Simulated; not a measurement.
# Rb (Im-3m): notebook, part 2 of 2

### Step 5. Relaxation of cell and atoms, PBEsol, target pressure 10 GPa, at which the enthalpy is minimised

The input, input.yaml:

```yaml
crystal:
  lattice:
    - [-2.8025, 2.8025, 2.8025]
    - [2.8025, -2.8025, 2.8025]
    - [2.8025, 2.8025, -2.8025]
  atoms:
    - { symbol: Rb, position: [0.0, 0.0, 0.0] }
hamiltonian:
  xc: pbesol
  pseudopotentials: { kind: paw }
kpoints:
  mp_grid: { grid: [7, 7, 7] }
scf:
  occupations: { method: fermi_dirac, width: 0.05 }
output:
  forces: true
  stress: true
  eigenvalues: true
relax:
  f_tol: 0.01
  max_steps: 40
  cell: { stress_tol: 0.05, p_target: 10.0 }
```

Potentials or basis: built-in PAW.

Launch:

```
$ dft run input.yaml --threads 2 --pin off --max-ram 5632MiB --backend cpu --events-out ev --progress --plain --runs-dir out
```

What it wrote:

```text
Warning: RAYON_NUM_THREADS=2 ignored (pool sized by the plan → 2); use --threads N
Engine: dft, aarch64-unknown-linux-gnu
Pseudopotentials: kind: paw
Pseudopotential: Rb, paw, valence charge 9, recommended cutoff 420 eV (normal), Rb.paw
Functional definition: PBEsol
  exchange = pbesol_x
  correlation = pbesol_c
Crystal: 1 atoms, lattice volume = 88.043 Å³
Basis set: ecut = 420 eV, 1721 PW (Γ), exchange–correlation on 72×72×72 points (8 copies of the dense FFT grid, shifted against one another)
Bands: 9, of which v1, the nominal top of the filled ones, is band 5 counted from 1 (4 counted from 0)
Symmetry: 48 space group operations
Space group: Im-3m (ITA 229), of the structure as read, at distance tolerance 4.4e-5 Å
k-points: 20 of 343
Non-local potential: Rb, projectors of the file, l = 0: 3, l = 1: 2, l = 2: 2
PAW form: soft (Blöchl's): semilocal exchange-correlation on the pseudo side does not see the compensation charge
PAW frozen core: Rb, regenerated for the run's functional, and the local potential with it (the file was generated under x = pbe(κ = 0.804, μ = 0.2195149727645171), c = pbe(β = 0.06672455060314922))
PAW one-centre angular grid: Rb, 110 points (default); XC on 64 Gauss nodes
Initial density: superposition of atomic densities (neutral atoms: chi_scale 0, normalization atom), corrected by the library's trained network
Initial wavefunctions: pseudopotential atomic-orbital guess
Functional: x = pbesol(κ = 0.804, μ = 0.12345679012345678), c = pbesol(β = 0.046)
SCF iter   1: F=—  HF=-3216.997055 eV  |F-HF|=—  |Δ(HF+E_count)|=         —  Δρ=6.20e-4  dr2=1.24e-4  ethr=1.77e-3  ⟨swp⟩=7.2  Hψ=1505  notcnv=0
preconditioner: auto → none  [insulator: Δε(μ)=0.156 eV  Ē_g=3.595 eV  σ=0.050 eV  W_gap=0.62  n_scr=12 (ndim 8)  ℏωp=4.0 eV  f_vac=0.000  D(μ)=0.97/eV (n_scr^D=0)  ε∞_Penn≈2.2]
SCF iter   2: F=—  HF=-3216.998123 eV  |F-HF|=—  |Δ(HF+E_count)|=   1.07e-3  Δρ=2.45e-4  dr2=1.86e-5  ethr=1.38e-6  ⟨swp⟩=3.3  Hψ=486  notcnv=0
SCF iter   3: F=—  HF=-3216.998132 eV  |F-HF|=—  |Δ(HF+E_count)|=   8.80e-6  Δρ=5.10e-5  dr2=1.75e-6  ethr=2.07e-7  ⟨swp⟩=2.0  Hψ=274  notcnv=0
SCF iter   4: F=—  HF=-3216.998132 eV  |F-HF|=—  |Δ(HF+E_count)|=   1.53e-7  Δρ=2.02e-5  dr2=1.43e-7  ethr=1.94e-8  ⟨swp⟩=2.6  Hψ=278  notcnv=0
iter 5 did not close the SCF: its close was put off for the readings that it lacked (scf_convergence_deferred on its scf_iter line)
SCF iter   5: F=-3216.998132 eV  HF=-3216.998132 eV  |F-HF|=3.14e-9  |Δ(HF+E_count)|=   1.88e-7  Δρ=1.64e-6  dr2=2.45e-9  ethr=1.59e-9  ⟨swp⟩=2.2  Hψ=255  notcnv=0
SCF iter   6: F=-3216.998132 eV  HF=-3216.998132 eV  |F-HF|=1.09e-11  |Δ(HF+E_count)|=   4.07e-9  Δρ=2.10e-7  dr2=5.44e-11  ethr=2.73e-11  ⟨swp⟩=2.0  Hψ=647  notcnv=0
SCF 1 converged in 6 iterations: F = -3216.998132 eV  dr2 = 5.44e-11
relax step   1: F+E_penalty+E_count = -3216.99813203 eV  Δ(F+E_penalty+E_count) = +0.000e0 eV  max|allowed force component| = 0.000e0 eV/Å  Δτ_max = 0.0000 Å  P = -0.063 GPa  Ω = 88.043 Å³  (6 SCF iters, dr2 threshold 1.00e-7 eV, accepted)
Crystal: 1 atoms, lattice volume = 75.785 Å³
[... 80 lines left out ...]
SCF converged after 5 iterations
Free energy (F): -3216.161360 eV
Harris-Foulkes:  -3216.161360 eV  (|F-HF|=9.09e-13)
Internal energy: -3216.149087 eV  (E = F + TS)
E sigma→0 (E₀):  -3216.155223 eV
Entropy (-TS):   -0.012272 eV (-12.272 meV/atom)
Fermi energy:    7.677230 eV
--- Per-component energies (eV) ---
  E_band       = -67.829453
  E_kinetic    = 193.973947
  E_local      = -506.643804  (includes V_loc(G=0)·N_el)
  E_nonlocal   = 176.307051
  E_hartree    = 121.783442
  E_xc         = -129.585278
  E_vxc        = -136.793769  (∫ρ·V_xc dr)
  E_paw        = -2569.459155  (= ΣΔE_a)
  E_vpaw       = -38.239783  (= ΣTr[D̂ρ^β])
  E_aug_tail   = -0.000001  (compensation charges beyond the density's cutoff)
  E_ewald      = -502.648960
  E_core_change = 0.123671  (= ΣΔE_core)
  E_smearing   = -0.012272  (= −TS)
  E_closure    = 0.000000  (closes the sum)
  Σ components = -3216.161360   (vs F -3216.161360, Δ=0.00e0)
--- Forces (eV/Å), atoms counted from 1 ---
  atom   1  Rb     0.00000000    -0.00000000     0.00000000
  max |Σ_I F_I| component: 1.31e-31 eV/Å
--- Stress (GPa, compression-positive) ---
       10.020211      -0.000000      -0.000000
       -0.000000      10.020211       0.000000
       -0.000000       0.000000      10.020211
  P = ⅓ Tr σ = 10.0202 GPa (100.202 kbar)
--- Band table (eV; the first three rows and the last of 20) ---
  k-point 0: bands = ["-21.3560", "-4.8373", "-4.8373", "-4.8373", "4.6366", "11.9178", "11.9178", "11.9178", "13.8301"]
  k-point 1: bands = ["-21.3223", "-5.1280", "-4.9134", "-4.8424", "5.2437", "11.3278", "11.3491", "12.5209", "13.2854"]
  k-point 2: bands = ["-21.2454", "-5.7069", "-5.0777", "-4.8541", "6.5284", "10.1710", "10.4646", "13.7606", "13.8190"]
  k-point 19: bands = ["-21.0639", "-5.7112", "-5.6487", "-5.6487", "7.7008", "7.7682", "13.8111", "13.8111", "14.0906"]
--- Relaxed structure (7 steps of the walk, 7 accepted, 1 SCFs on fresh bases) ---
  F+E_penalty+E_count = -3216.16135966 eV   max|allowed force component| = 0.000e0 eV/Å   (the final SCF, on the basis selected at the relaxed cell)
  cell:  # Å, volume = 37.6379 Å³
    - [-2.1111639158305695, 2.1111639158305695, 2.1111639158305695]
    - [2.1111639158305695, -2.1111639158305695, 2.1111639158305695]
    - [2.1111639158305695, 2.1111639158305695, -2.1111639158305695]
  atoms:
    - { symbol: Rb, position: [0.0, 0.0, 0.0] }
```

Wall time 5.3 s (2 threads of Arm Neoverse V1, shared host); peak memory 0.31 GiB.

Results:

* Free energy: -3216.1614 eV
* Relaxed volume: 37.64 Å³/atom
* Relaxed cell: a = 3.657 Å, b = 3.657 Å, c = 3.657 Å, α = 109.47°, β = 109.47°, γ = 109.47°
* Space group after relaxing (to 0.05 Å): Im-3m (No. 229)
* Energy change on relaxing (the enthalpy is what falls): +836.8 meV/atom
* Ionic steps: 8
* Pressure after relaxing: 10.0 GPa
* Band gap on the k mesh: none (metal or under the smearing width)

Step by step:
```
step  energy change (eV)  largest force (eV/Å)  volume (Å³)
   1              0.0000                0.0000        88.04
   2              0.0135                0.0000        75.78
   3              0.0773                0.0000        64.54
   4              0.2123                0.0000        54.62
   5              0.4482                0.0000        45.78
   6              0.8173                0.0000        37.95
   7              0.8367                0.0000        37.64
   8              0.8368                0.0000        37.64
```

Final structure:
```
Rb
1.0
    -2.11116    2.11116    2.11116
     2.11116   -2.11116    2.11116
     2.11116    2.11116   -2.11116
Rb
1
Direct
  0.00000 0.00000 0.00000
```

Levels at points of the mesh, in eV from the Fermi level:
| k point | band 2 | band 3 | band 4 | band 5 | band 6 | band 7 |
| --- | --- | --- | --- | --- | --- | --- |
| (0.00, 0.00, 0.00) | -12.51 | -12.51 | -12.51 | -3.04 | 4.24 | 4.24 |

Caveat: the volume moved by over 15 %; the plane-wave basis is chosen anew once the cell has moved, so the energies of steps on either side of that aren't comparable; the PAW data sets come from PBE, with cores solved anew for the run's functional, which leaves a small shift of forces and pressure.

### Step 6. Relaxation of cell and atoms, PBEsol, target pressure 20 GPa, at which the enthalpy is minimised

Changes to input.yaml since step 5:

```diff
@@ -18,2 +18,6 @@
   eigenvalues: true
+  write_density: true
+  write_potential: true
+  elf: true
+  volumetric_format: npy
 relax:
@@ -21,2 +25,2 @@
   max_steps: 40
-  cell: { stress_tol: 0.05, p_target: 10.0 }
+  cell: { stress_tol: 0.05, p_target: 20.0 }
```

Potentials or basis: built-in PAW.

Launch:

```
$ dft run input.yaml --threads 2 --pin off --max-ram 5632MiB --backend cpu --events-out ev --progress --plain --runs-dir out
```

It took 7.9 s on 2 threads of Arm Neoverse V1, shared host; peak memory 0.31 GiB.

The run converged. Its results:

```
Free energy                                            : -3215.0697 eV
Relaxed volume                                         : 25.63 Å³/atom
Relaxed cell                                           : a = 3.217 Å, b = 3.217 Å, c = 3.217 Å, α = 109.47°, β = 109.47°, γ = 109.47°
Space group after relaxing (to 0.05 Å)                 : Im-3m (No. 229)
Energy change on relaxing (the enthalpy is what falls) : +1928.4 meV/atom
Ionic steps                                            : 10
Pressure after relaxing                                : 20.0 GPa
Band gap on the k mesh                                 : none (metal or under the smearing width)
```

The path:
```tsv
step	energy change (eV)	largest force (eV/Å)	volume (Å³)
1	0.0000	0.0000	88.04
2	0.0135	0.0000	75.78
3	0.0757	0.0000	64.72
4	0.2091	0.0000	54.79
5	0.4430	0.0000	45.93
6	0.8095	0.0000	38.08
7	1.3355	0.0000	31.18
8	1.7640	0.0000	27.06
9	1.9283	0.0000	25.63
10	1.9284	0.0000	25.63
```

Final structure:
```yaml
crystal:
  lattice:
    - [-1.85748, 1.85748, 1.85748]
    - [1.85748, -1.85748, 1.85748]
    - [1.85748, 1.85748, -1.85748]
  atoms:
    - { symbol: Rb, position: [0.00000, 0.00000, 0.00000] }
```

Levels at points of the mesh, in eV from the Fermi level:
```csv
k point,band 2,band 3,band 4,band 5,band 6,band 7,band 8,band 9
"(0.00, 0.00, 0.00)",-12.17,-12.17,-12.17,-2.57,4.48,4.48,4.48,7.07
```

Caveat: the volume moved by over 15 %; the plane-wave basis is chosen anew once the cell has moved, so the energies of steps on either side of that aren't comparable; the PAW data sets come from PBE, with cores solved anew for the run's functional, which leaves a small shift of forces and pressure.

### Step 7. Relaxation of cell and atoms, PBEsol, target pressure 30 GPa, at which the enthalpy is minimised

Changes to input.yaml since step 6:

```diff
@@ -18,6 +18,2 @@
   eigenvalues: true
-  write_density: true
-  write_potential: true
-  elf: true
-  volumetric_format: npy
 relax:
@@ -25,2 +21,2 @@
   max_steps: 40
-  cell: { stress_tol: 0.05, p_target: 20.0 }
+  cell: { stress_tol: 0.05, p_target: 30.0 }
```

Launch:

```
$ dft run input.yaml --threads 2 --pin off --max-ram 5632MiB --backend cpu --events-out ev --progress --plain --runs-dir out
```

It took 9.7 s on 2 threads of Arm Neoverse V1, shared host; peak memory 0.31 GiB.

It converged, with:

- Free energy: -3214.3645 eV
- Relaxed volume: 21.13 Å³/atom
- Relaxed cell: a = 3.017 Å, b = 3.017 Å, c = 3.017 Å, α = 109.47°, β = 109.47°, γ = 109.47°
- Space group after relaxing (to 0.05 Å): Im-3m (No. 229)
- Energy change on relaxing (the enthalpy is what falls): +2633.6 meV/atom
- Ionic steps: 15
- Pressure after relaxing: 30.0 GPa
- Band gap on the k mesh: none (metal or under the smearing width)

The path:
| step | energy change (eV) | largest force (eV/Å) | volume (Å³) |
| --- | --- | --- | --- |
| 1 | 0.0000 | 0.0000 | 88.04 |
| 2 | 0.0135 | 0.0000 | 75.78 |
| 3 | 0.0757 | 0.0000 | 64.72 |
| 4 | 0.2091 | 0.0000 | 54.79 |
| 5 | 0.4430 | 0.0000 | 45.93 |
| 6 | 0.8095 | 0.0000 | 38.08 |
| 7 | 1.3355 | 0.0000 | 31.18 |
| 8 | 1.9883 | 0.0000 | 25.17 |
| 9 | 2.8712 | 0.0000 | 19.98 |
| 10 | 2.4901 | 0.0000 | 21.94 |
| 11 | 2.6009 | 0.0000 | 21.31 |
| 12 | 2.6432 | 0.0000 | 21.08 |
| 13 | 2.6308 | 0.0000 | 21.15 |
| 14 | 2.6334 | 0.0000 | 21.13 |
| 15 | 2.6336 | 0.0000 | 21.13 |

Final structure:
```
Rb
1.0
    -1.74168    1.74168    1.74168
     1.74168   -1.74168    1.74168
     1.74168    1.74168   -1.74168
Rb
1
Direct
  0.00000 0.00000 0.00000
```

Levels at points of the mesh, in eV from the Fermi level:
```csv
k point,band 3,band 4,band 5,band 6,band 7,band 8
"(0.00, 0.00, 0.00)",-12.04,-12.04,-1.97,4.39,4.39,4.39
```

Caveat: the volume moved by over 15 %; the plane-wave basis is chosen anew once the cell has moved, so the energies of steps on either side of that aren't comparable; the PAW data sets come from PBE, with cores solved anew for the run's functional, which leaves a small shift of forces and pressure.

### Step 8. Overview

```tsv
cell	target pressure (GPa)	gap on the mesh (eV)	pressure (GPa)
relaxed	0	none	0.0
relaxed to 2 GPa	2	none	2.0
relaxed to 5 GPa	5	none	5.0
relaxed to 10 GPa	10	none	10.0
relaxed to 20 GPa	20	none	20.0
relaxed to 30 GPa	30	none	30.0
```

Alike in all rows: task relaxation of cell and atoms; level PBEsol; potentials or basis built-in PAW; no spin polarisation; k mesh 7 × 7 × 7; cutoff (eV) 420; smearing fermi-dirac 0.05 eV.

Caveats: the plane-wave basis is chosen anew once the cell has moved, so the energies of steps on either side of that aren't comparable; the PAW data sets come from PBE, with cores solved anew for the run's functional, which leaves a small shift of forces and pressure; the volume moved by over 15 % (some runs).

Absolute energies hang on the potentials; compare differences alone.
